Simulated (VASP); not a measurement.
## VASP 6.6.1, PBE single-point calculation, TiS2 (strained measured structure)

INCAR

```
NBANDS = 19
ISIF = 2
EDIFF = 1E-7
SIGMA = 0.02
LREAL = .FALSE.
PREC = Accurate
GGA = PE
NSW = 0
IBRION = -1
LCHARG = .FALSE.
LASPH = .TRUE.
LWAVE = .FALSE.
ENCUT = 520
ISMEAR = -1
NELM = 120
```

KPOINTS

```
KPOINTS created by Atomic Simulation Environment
0
Gamma
12 12 4
0 0 0
```

KPOINTS_OPT

```
special points
7
Reciprocal
0.0000000000 0.0000000000 0.0000000000 1
0.0000006548 0.5000000000 0.0000265806 1
-0.3333326786 0.3333333333 0.0000000000 1
0.0000000000 0.0000000000 0.4999999993 1
0.0000006548 0.5000000000 0.5000265798 1
-0.3333326786 0.3333333333 0.4999999993 1
0.5000000000 0.5000000000 0.5000000000 1
```

POSCAR

```
Ti S
 1.0000000000000000
     2.8838111819000001   -1.6682372286000000    0.1808349697000000
     2.8838111819000001    1.6682372286000000    0.1808349697000000
    -0.3511907004000000    0.0000000000000000    5.6054167034000004
 Ti  S
   1   2
Cartesian
 -0.0000000000000000 -0.0000000000000000  0.0000000000000000
  3.7556721826937145 -0.0000000000000001  1.6670182259563529
  1.6607594807062860  0.0000000000000000  4.3000684168436472
```

VASP ran with the recommended PBE PAW datasets (24 valence electrons in the cell).

Command

```
mpirun -np 1 vasp_std
```

OSZICAR

```
N       E                     dE             d eps       ncg     rms          rms(c)
DAV:   1     0.211446828763E+03    0.21145E+03   -0.11646E+04  6232   0.128E+03
DAV:   2    -0.214460793467E+01   -0.21359E+03   -0.20662E+03  6462   0.342E+02
DAV:   3    -0.225615825417E+02   -0.20417E+02   -0.19825E+02  8841   0.998E+01
DAV:   4    -0.233760044932E+02   -0.81442E+00   -0.81188E+00  8221   0.186E+01
DAV:   5    -0.234039997618E+02   -0.27995E-01   -0.27979E-01  8909   0.324E+00    0.151E+01
DAV:   6    -0.209108892629E+02    0.24931E+01   -0.27803E+01  7031   0.439E+01    0.105E+01
DAV:   7    -0.201213910405E+02    0.78950E+00   -0.14872E+01  7436   0.282E+01    0.621E+00
DAV:   8    -0.199339906951E+02    0.18740E+00   -0.27433E+00  7174   0.133E+01    0.269E+00
DAV:   9    -0.198745497272E+02    0.59441E-01   -0.47368E-01  7655   0.538E+00    0.708E-01
DAV:  10    -0.198756789778E+02   -0.11293E-02   -0.19829E-02  7165   0.107E+00    0.347E-01
DAV:  11    -0.198763664220E+02   -0.68744E-03   -0.28246E-03  7824   0.341E-01    0.323E-01
DAV:  12    -0.198753272703E+02    0.10392E-02   -0.28808E-03  8228   0.380E-01    0.113E-01
DAV:  13    -0.198753274385E+02   -0.16816E-06   -0.19363E-04  7254   0.101E-01    0.565E-02
DAV:  14    -0.198752916193E+02    0.35819E-04   -0.14094E-04  8589   0.771E-02    0.125E-02
DAV:  15    -0.198752915385E+02    0.80800E-07   -0.43618E-06  7543   0.154E-02    0.107E-02
DAV:  16    -0.198752916133E+02   -0.74733E-07   -0.27429E-06  7697   0.107E-02    0.627E-03
DAV:  17    -0.198752916625E+02   -0.49218E-07   -0.83459E-07  7333   0.804E-03
   1 F= -.19875292E+02 E0= -.19874823E+02  d E =-.936445E-03
       N       E                     dE             ncg
DAV:   1     0.642708306670E+04   -0.53112E+04      266
DAV:   2     0.502709498173E+04   -0.14000E+04      288
DAV:   3     0.490955189555E+04   -0.11754E+03      376
DAV:   4     0.490441401937E+04   -0.51379E+01      345
DAV:   5     0.490423016521E+04   -0.18385E+00      363
DAV:   6     0.490422515294E+04   -0.50123E-02      361
DAV:   7     0.490422508438E+04   -0.68565E-04      344
DAV:   8     0.490422508361E+04   -0.76796E-06      329
DAV:   9     0.490422508359E+04   -0.20049E-07      219
```

From OUTCAR

```
k-points           NKPTS =    164   k-points in BZ     NKDIM =    164   number of bands    NBANDS=     19

   NELECT =      24.0000    total number of electrons

   dimension x,y,z NGX =    28 NGY =   28 NGZ =   42
   dimension x,y,z NGXF=    56 NGYF=   56 NGZF=   84

  energy-cutoff  :      520.00
  volume of cell :       54.15
      direct lattice vectors                 reciprocal lattice vectors
     2.883811182 -1.668237229  0.180834970     0.172703169 -0.299717565  0.010820203
     2.883811182  1.668237229  0.180834970     0.172703169  0.299717565  0.010820203
    -0.351190700  0.000000000  5.605416703    -0.011143069  0.000000000  0.177700733

 k-points in reciprocal lattice and weights: KPOINTS created by Atomic Simulation Env
   0.00000000  0.00000000  0.00000000       0.002
   0.08333333  0.00000000  0.00000000       0.007
   0.16666667  0.00000000  0.00000000       0.007
   0.25000000 -0.00000000  0.00000000       0.007
   0.33333333 -0.00000000  0.00000000       0.007
   0.41666667 -0.00000000  0.00000000       0.007
   0.50000000 -0.00000000  0.00000000       0.003
   0.08333333  0.08333333  0.00000000       0.003
   ...

 E-fermi :   6.0904

 k-point     1 :       0.0000    0.0000    0.0000
  band No.  band energies     occupation
      1     -51.4115      2.00000
      2     -27.6537      2.00000
      3     -27.5944      2.00000
      4     -27.5944      2.00000
      5      -7.9493      2.00000
      6      -6.1312      2.00000
      7       0.4137      2.00000
      8       3.3332      2.00000
      9       3.3332      2.00000
     10       6.0904      0.99896
     11       6.2978      0.00006
     12       6.2979      0.00006
     13       6.6543      0.00000
     14       6.6543      0.00000
     15       6.9529      0.00000
     16       9.6778      0.00000
     17       9.6779      0.00000
     18      12.3164      0.00000
     19      13.4413      0.00000

 k-point     2 :       0.0833    0.0000    0.0000
  band No.  band energies     occupation
      1     -51.4105      2.00000
      2     -27.6514      2.00000
      3     -27.6056      2.00000
      4     -27.5969      2.00000
      5      -7.8598      2.00000
      6      -6.1101      2.00000
      7       0.5228      2.00000
      8       3.1576      2.00000
      9       3.3633      2.00000
     10       5.5247      2.00000
     11       5.8408      1.99999
     12       6.0853      1.12707
     13       6.7778      0.00000
     14       7.0733      0.00000
     15       7.1745      0.00000
     16       9.5076      0.00000
     17       9.6467      0.00000
     18      12.8318      0.00000
     19      13.8056      0.00000

 k-point     3 :       0.1667    0.0000    0.0000
  band No.  band energies     occupation
      1     -51.4075      2.00000
      2     -27.6455      2.00000
      3     -27.6357      2.00000
      4     -27.6038      2.00000
      5      -7.6021      2.00000
      6      -6.0527      2.00000
      7       0.8389      2.00000
      8       2.7653      2.00000
      9       3.4355      2.00000
     10       4.3068      2.00000
     11       5.3025      2.00000
     12       5.8482      1.99999
     13       6.6724      0.00000
     14       7.4770      0.00000
     15       7.5003      0.00000
     16       9.4488      0.00000
     17       9.6385      0.00000
     18      13.6779      0.00000
     19      14.5659      0.00000

 k-point     4 :       0.2500   -0.0000    0.0000
  band No.  band energies     occupation
      1     -51.4034      2.00000
      2     -27.6771      2.00000
      3     -27.6368      2.00000
      4     -27.6131      2.00000
      5      -7.2106      2.00000
      6      -5.9769      2.00000
      7       1.3236      2.00000
      8       2.3178      2.00000
      9       3.0999      2.00000
     10       3.4987      2.00000
     11       4.8886      2.00000
     12       5.2340      2.00000
     13       6.5244      0.00000
     14       7.6764      0.00000
     15       7.7969      0.00000
     16       9.7144      0.00000
     17       9.7571      0.00000
     18      13.8047      0.00000
     19      14.7535      0.00000

 k-point     5 :       0.3333   -0.0000    0.0000
  band No.  band energies     occupation
      1     -51.3993      2.00000
      2     -27.7179      2.00000
      3     -27.6284      2.00000
      4     -27.6224      2.00000
      5      -6.7497      2.00000
      6      -5.9132      2.00000
      7       1.5939      2.00000
      8       1.9390      2.00000
      9       2.4267      2.00000
     10       3.4998      2.00000
     11       4.4615      2.00000
     12       4.6481      2.00000
     13       6.3915      0.00000
     14       7.7495      0.00000
     15       8.0636      0.00000
     16       9.9459      0.00000
     17       9.9721      0.00000
     18      13.5248      0.00000
     19      14.0147      0.00000

 k-point     6 :       0.4167   -0.0000    0.0000
  band No.  band energies     occupation
      1     -51.3964      2.00000
      2     -27.7476      2.00000
      3     -27.6292      2.00000
      4     -27.6222      2.00000
      5      -6.3204      2.00000
      6      -5.9062      2.00000
      7       0.8816      2.00000
      8       2.2078      2.00000
      9       2.5798      2.00000
     10       3.4524      2.00000
     11       3.7445      2.00000
     12       4.5536      2.00000
     13       6.3005      0.00005
     14       7.7894      0.00000
     15       8.2295      0.00000
     16       9.9957      0.00000
     17      10.0946      0.00000
     18      13.1658      0.00000
     19      13.6526      0.00000

 k-point     7 :       0.5000   -0.0000    0.0000
  band No.  band energies     occupation
      1     -51.3953      2.00000
      2     -27.7584      2.00000
      3     -27.6317      2.00000
      4     -27.6199      2.00000
      5      -6.0607      2.00000
      6      -5.9909      2.00000
      7       0.5960      2.00000
      8       2.2073      2.00000
      9       3.0143      2.00000
     10       3.2541      2.00000
     11       3.4255      2.00000
     12       4.5328      2.00000
     13       6.2678      0.00028
     14       7.8068      0.00000
     15       8.2691      0.00000
     16       9.9610      0.00000
     17      10.1484      0.00000
     18      12.9580      0.00000
     19      13.6703      0.00000

 k-point     8 :       0.0833    0.0833    0.0000
  band No.  band energies     occupation
      1     -51.4105      2.00000
      2     -27.6514      2.00000
      3     -27.6056      2.00000
      4     -27.5969      2.00000
      5      -7.8598      2.00000
      6      -6.1101      2.00000
      7       0.5228      2.00000
      8       3.1576      2.00000
      9       3.3634      2.00000
     10       5.5248      2.00000
     11       5.8407      1.99999
     12       6.0852      1.12830
     13       6.7778      0.00000
     14       7.0733      0.00000
     15       7.1745      0.00000
     16       9.5075      0.00000
     17       9.6468      0.00000
     18      12.8318      0.00000
     19      13.8056      0.00000

 k-point     9 :       0.1667    0.0833    0.0000
  band No.  band energies     occupation
      1     -51.4084      2.00000
      2     -27.6473      2.00000
      3     -27.6257      2.00000
      4     -27.6022      2.00000
      5      -7.6861      2.00000
      6      -6.0707      2.00000
      7       0.7357      2.00000
      8       2.8886      2.00000
      9       3.3978      2.00000
     10       4.7515      2.00000
     11       5.2595      2.00000
     12       5.9717      1.99474
     13       6.8159      0.00000
     14       7.3040      0.00000
     15       7.4666      0.00000
     16       9.5079      0.00000
     17       9.5152      0.00000
     18      13.5795      0.00000
     19      14.3816      0.00000

 k-point    10 :       0.2500    0.0833    0.0000
  band No.  band energies     occupation
      1     -51.4049      2.00000
      2     -27.6600      2.00000
      3     -27.6400      2.00000
      4     -27.6117      2.00000
      5      -7.3608      2.00000
      6      -6.0034      2.00000
      7       1.1387      2.00000
      8       2.5150      2.00000
      9       3.3510      2.00000
     10       3.7122      2.00000
     11       4.7073      2.00000
     12       5.5624      2.00000
     13       6.7422      0.00000
     14       7.5655      0.00000
     15       7.7584      0.00000
     16       9.3507      0.00000
     17       9.8136      0.00000
     18      14.2601      0.00000
     19      14.9571      0.00000

 ...

  Total        1.7867362      1.7877374      1.4865222      0.0000000      0.0000000      0.0186171
  in kB       52.8695504     52.8991754     43.9862137      0.0000000      0.0000000      0.5508797
  external PRESSURE =      49.9183131 kB  Pullay stress =       0.0000000 kB

 POSITION                                       TOTAL-FORCE (eV/Angst)
 -----------------------------------------------------------------------------------
      0.00000      0.00000      0.00000         0.000000      0.000000     -0.000000
      3.75567      0.00000      1.66702        -0.010083      0.000000      0.160963
      1.66076      0.00000      4.30007         0.010083      0.000000     -0.160963
 -----------------------------------------------------------------------------------
    total drift:                               -0.000000      0.000000      0.000000

  FREE ENERGIE OF THE ION-ELECTRON SYSTEM (eV)
  ---------------------------------------------------
  free  energy   TOTEN  =       -19.8752916625 eV

  energy  without entropy=      -19.8743552174  energy(sigma->0) =      -19.87482344
```

```yaml
gap_between_bands_v_and_c: "-0.36 eV (bands overlap: a metal)"
least_direct_gap: 0.36 eV
pressure: 5.0 GPa
largest_force: 0.16 eV/Å
```

Band v is the last that the valence electrons fill when counted band by band, and c is the next.

The run took about 3.1 min on one core of a shared host (Intel Xeon Platinum 8488C) and held 0.36 GiB at most.
